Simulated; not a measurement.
# MgSe (F-43m) in the unnamed code: single point with PBE

Aim: the single point of MgSe with PBE.

All numbers are computed with the unnamed code; they aren't measurements. Logs are shortened: lines on timing, memory, paths and dates and some standing lists are left out, and cuts for length are marked.

## Step 1: The undisturbed crystal

It takes space group F-43m (No. 216, cubic). Conventional cell: a = 5.938 Å, b = 5.938 Å, c = 5.938 Å, α = 90.00°, β = 90.00°, γ = 90.00°. Se (site symmetry -43m) is surrounded by 4 Mg at 2.57 Å. Mg (site symmetry -43m) is surrounded by 4 Se at 2.57 Å.

The cell comes from a database or a generator and needn't be the stable form of this composition.

## Step 2: Single point, PBE (the cell as VASP's run set it)

Contents of input.yaml:

```yaml
crystal:
  lattice:
    - [4.19869781, 0.0, 0.0]
    - [2.099348905, 3.6361789663, 0.0]
    - [2.099348905, 1.2120596554, 3.4282224062]
  atoms:
    - { symbol: Se, position: [0.75, 0.75, 0.75] }
    - { symbol: Mg, position: [0.0, 0.0, 0.0] }
kpoints:
  mp_grid: { grid: [8, 8, 8] }
scf:
  occupations: { method: gaussian, width: 0.02 }
hamiltonian:
  xc: pbe
  pseudopotentials: { kind: all_electron, lapw: { basis_error: 0.001 } }
output:
  forces: true
  stress: true
  eigenvalues: true
```

Potentials or basis: all-electron LAPW, scalar-relativistic.

The run is started by

```
$ dft run input.yaml --threads 1 --pin off --max-ram 3072MiB --backend cpu --events-out ev --progress --plain --runs-dir out
```

Log:

```text
Warning: RAYON_NUM_THREADS=1 ignored (pool sized by the plan → 1); use --threads N
LAPW: plane waves up to 7.694 Å⁻¹, error target 1.0e-3 eV per atom; small_component_spin mean_spin; Mg in spheres of 1.219 Å, 10 of its electrons in bands, Dirac shells []; Se in spheres of 1.352 Å, 24 of its electrons in bands, Dirac shells [] (how accurate: hamiltonian.pseudopotentials.lapw.basis_error, Limitations)
Engine: dft, x86_64-unknown-linux-gnu
Pseudopotentials: kind: all_electron
Pseudopotential: Se, LAPW, valence charge 24, lapw/all_electron/scalar/gaussian/Se, Koelling and Harmon's equation, gaussian nucleus
Pseudopotential: Mg, LAPW, valence charge 10, lapw/all_electron/scalar/gaussian/Mg, Koelling and Harmon's equation, gaussian nucleus
Functional definition: PBE
  parameter kappa = 0.804
  parameter beta = 0.06672455060314922
  exchange = pbe_x(kappa = kappa, mu = beta*pi^2/3)
  correlation = pbe_c(beta = beta)
Crystal: 2 atoms, lattice volume = 52.339 Å³
Basis set: ecut = 225.5610715792437 eV, 411 PW (Γ), exchange–correlation at level 2
Bands: 21, of which v1, the nominal top of the filled ones, is band 17 counted from 1 (16 counted from 0)
Symmetry: 24 space group operations
Space group: F-43m (ITA 216), of the structure as read, at distance tolerance 3.7e-5 Å
k-points: 29 of 512 (time reversal used)
Non-local potential: Se, projectors of the file, none
Non-local potential: Mg, projectors of the file, none
Initial density: superposition of atomic densities (chi_scale 0.1, normalization cell, long waves kept (reshape's long-wave potential 0.00 eV rms))
Initial wavefunctions: plane waves of lowest kinetic energy (no species holds an atomic orbital)
Functional: x = pbe(κ = 0.804, μ = 0.2195149727645171), c = pbe(β = 0.06672455060314922)
iter 1 solved again at ethr=3.18e-3 eV; its pass at ethr=1.00e-1 eV (dr2=1.08e0 eV) is discarded
SCF iter   1: F=—  HF=-71579.895302 eV  |F-HF|=—  |Δ(HF+E_count)|=         —  Δρ=3.17e-2  dr2=1.08e0  ethr=3.18e-3  ⟨swp⟩=2.0  Hψ=3943  notcnv=0
preconditioner: auto → none  [insulator: Δε(μ)=3.181 eV  Ē_g=11.173 eV  σ=0.020 eV  W_gap=1.00  n_scr=14 (ndim 8)  ℏωp=14.5 eV  f_vac=0.096  D(μ)=0.00/eV (n_scr^D=0)  ε∞_Penn≈2.7]
iter 2 solved again at ethr=1.04e-4 eV; its pass at ethr=3.18e-3 eV (dr2=3.55e-2 eV) is discarded
SCF iter   2: F=—  HF=-71579.551094 eV  |F-HF|=—  |Δ(HF+E_count)|=   3.44e-1  Δρ=8.35e-3  dr2=3.55e-2  ethr=1.04e-4  ⟨swp⟩=2.3  Hψ=3228  notcnv=0
SCF iter   3: F=—  HF=-71579.550790 eV  |F-HF|=—  |Δ(HF+E_count)|=         —  Δρ=4.14e-3  dr2=1.15e-2  ethr=1.04e-4  ⟨swp⟩=2.0  Hψ=1857  notcnv=0
the basis was enlarged: its passes take 96.0 KiB over the memory plan, 1 of 1 planned eigensolver slots
SCF iter   4: F=—  HF=-71579.553448 eV  |F-HF|=—  |Δ(HF+E_count)|=   2.66e-3  Δρ=8.41e-4  dr2=3.20e-4  ethr=3.38e-5  ⟨swp⟩=2.0  Hψ=1856  notcnv=0
SCF iter   5: F=—  HF=-71579.553653 eV  |F-HF|=—  |Δ(HF+E_count)|=   2.05e-4  Δρ=1.05e-4  dr2=5.00e-6  ethr=9.42e-7  ⟨swp⟩=3.0  Hψ=1872  notcnv=0
SCF iter   6: F=—  HF=-71579.553667 eV  |F-HF|=—  |Δ(HF+E_count)|=   1.40e-5  Δρ=2.08e-5  dr2=1.49e-7  ethr=1.47e-8  ⟨swp⟩=3.0  Hψ=1856  notcnv=0
SCF iter   7: F=-71579.553667 eV  HF=-71579.553667 eV  |F-HF|=9.85e-9  |Δ(HF+E_count)|=   3.85e-7  Δρ=3.12e-6  dr2=3.86e-9  ethr=4.39e-10  ⟨swp⟩=3.0  Hψ=1856  notcnv=0
SCF 1 converged in 7 iterations: F = -71579.553667 eV  dr2 = 3.86e-9
SCF converged after 7 iterations
Free energy (F): -71579.553667 eV
Harris-Foulkes:  -71579.553667 eV  (|F-HF|=9.85e-9)
Internal energy: -71579.553667 eV  (E = F + TS)
E sigma→0 (E₀):  -71579.553667 eV
Fermi energy:    5.698891 eV
--- Per-component energies (eV) ---
  E_band       = -2016.265474
  E_kinetic    = 73155.097335
  E_xc         = -2844.799807
  E_electrostatic = -141889.851195  (all electrons and nuclei)
  E_smearing   = -0.000000  (= −TS)
  E_closure    = 0.000000  (closes the sum)
  E_atoms      = -71572.061437  (free atoms, spherical and without spin; not in F)
  Σ components = -71579.553667   (vs F -71579.553667, Δ=0.00e0)
  Basis errors (estimates in eV, not in F): energy 4.7e-4 per atom: plane waves 4.2e-4 (2.5e-4 summed), levels above the bands 0.0e0, relativity 1.0e-8, radial functions 4.5e-5, core shells 2.5e-11; eigenvalues (radial functions only) 2.1e-6; not estimated: angular momenta, meshes, grids; target (lapw.basis_error) 1.0e-3; muffin-tin radii Mg 1.219 Å, Se 1.352 Å
--- Forces (eV/Å), atoms counted from 1 ---
  atom   1  Se    -0.00000000     0.00000000    -0.00000000
  atom   2  Mg    -0.00000000    -0.00000000     0.00000000
  max |Σ_I F_I| component: 1.45e-17 eV/Å
--- Stress (GPa, compression-positive) ---
        1.381370      -0.000000       0.000000
       -0.000000       1.381370       0.000000
        0.000000      -0.000000       1.381370
  P = ⅓ Tr σ = 1.3814 GPa (13.814 kbar)
--- Band table (eV; the first three rows and the last of 29) ---
  k-point 0: bands = ["-201.4628", "-140.9296", "-140.9296", "-140.9296", "-69.9900", "-41.1517", "-41.1517", "-41.1517", "-41.1473", "-41.1473", "-36.7461", "-36.7461", "-36.7461", "-7.2512", "4.3678", "4.3678", "4.3678", "7.0298", "11.5074", "11.5074", "11.5074"]
  k-point 1: bands = ["-201.4628", "-140.9296", "-140.9296", "-140.9296", "-69.9900", "-41.1517", "-41.1517", "-41.1517", "-41.1473", "-41.1473", "-36.7463", "-36.7461", "-36.7461", "-7.1775", "3.5959", "4.3075", "4.3075", "7.7681", "11.3410", "11.6828", "11.6828"]
  k-point 2: bands = ["-201.4628", "-140.9296", "-140.9296", "-140.9296", "-69.9900", "-41.1516", "-41.1516", "-41.1515", "-41.1473", "-41.1473", "-36.7469", "-36.7462", "-36.7462", "-6.9883", "2.3938", "4.1725", "4.1725", "8.5674", "11.5569", "11.7656", "11.7656"]
  k-point 28: bands = ["-201.4628", "-140.9296", "-140.9296", "-140.9296", "-69.9900", "-41.1515", "-41.1514", "-41.1513", "-41.1473", "-41.1472", "-36.7476", "-36.7470", "-36.7468", "-6.4970", "1.8870", "2.4877", "2.9713", "9.5789", "11.5330", "11.9308", "12.0924"]
```

It took 12 s on 1 thread of Intel Xeon at 2.70GHz, shared host; peak memory 0.28 GiB.

Results:

```
Free energy            : -71579.5537 eV
Pressure               : 1.4 GPa
Band gap on the k mesh : 2.66 eV, direct
```

Levels at points of the mesh, in eV from the valence-band top:
| k point | band 13 | band 14 | band 15 | band 16 | band 17 | band 18 | band 19 | band 20 | band 21 |
| --- | --- | --- | --- | --- | --- | --- | --- | --- | --- |
| (0.00, 0.00, 0.00) | -41.11 | -11.62 | 0.00 | 0.00 | 0.00 | 2.66 | 7.14 | 7.14 | 7.14 |
| (0.00, 0.00, -0.50) | -41.11 | -11.05 | -3.21 | -0.37 | -0.37 | 4.25 | 6.95 | 6.95 | 8.20 |
| (0.00, -0.50, -0.50) | -41.11 | -10.87 | -2.94 | -1.11 | -1.11 | 3.44 | 4.91 | 10.75 | 11.31 |

## Step 3: For comparison

An earlier run on the cell as given: functional PBE; potentials or basis all-electron LAPW, scalar-relativistic; cutoff 226 eV (chosen from the basis error); basis error allowed 0.001 eV/atom; k mesh 8 × 8 × 8; occupations fermi-dirac, width 0.05 eV; no spin polarisation.

- Pressure: 1.4 GPa
- Band gap on the k mesh: 2.66 eV, direct
- Loewdin charges: Se -1.25; Mg +1.39 e
